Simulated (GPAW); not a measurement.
Crystal: CsSnI3.

```
Cs I Sn
1.0
     6.20570    0.00000    0.00000
     0.00000    6.20570    0.00000
     0.00000    0.00000    6.20570
Cs I Sn
1 3 1
Direct
  0.00000 0.00000 0.00000
  0.50000 0.50000 0.00000
  0.50000 0.00000 0.50000
  0.00000 0.50000 0.50000
  0.50000 0.50000 0.50000
```

| Quantity | Value |
| --- | --- |
| Program | GPAW 26.7.0 |
| Task | relaxation of cell and atoms |
| Functional | PBEsol |
| Potentials or basis | PAW data sets generated in the run's folder for this functional |
| Cutoff | 600 eV |
| Basis | pw |
| k mesh | 5 × 5 × 5 |
| Occupations | fermi-dirac, width 0.05 eV |
| Spin | no spin polarisation |

At the start: pressure -0.7 GPa; volume 47.80 Å³/atom.

Task: How do energy, volume and symmetry change on relaxing?

Result: Over 3 steps the energy falls by 4.4 meV/atom and the volume is 45.72 Å³/atom (-4.4 %); space group Pm-3m (No. 221, to 0.05 Å).

Step by step:
| step | energy change (eV) | largest force (eV/Å) | pressure (GPa) | volume (Å³) |
| --- | --- | --- | --- | --- |
| 1 | 0.0000 | 0.0000 | -0.69 | 238.99 |
| 2 | -0.0018 | 0.0000 | -0.67 | 238.56 |
| 3 | -0.0219 | 0.0000 | 0.04 | 228.58 |

Final structure:
```
Cs I Sn
1.0
     6.11433    0.00000    0.00000
     0.00000    6.11433    0.00000
     0.00000    0.00000    6.11433
Cs I Sn
1 3 1
Direct
  0.00000 0.00000 0.00000
  0.50000 0.50000 0.00000
  0.50000 0.00000 0.50000
  0.00000 0.50000 0.50000
  0.50000 0.50000 0.50000
```

Caveat: the real-space grid changes only in steps as the cell moves.

Cost: the PBEsol cell relaxation behind this (5 atoms in its input) took 4.5 min (wall time) on one thread of Intel Xeon at 2.5 GHz (Skylake/Cascade Lake). The host was shared with other jobs.
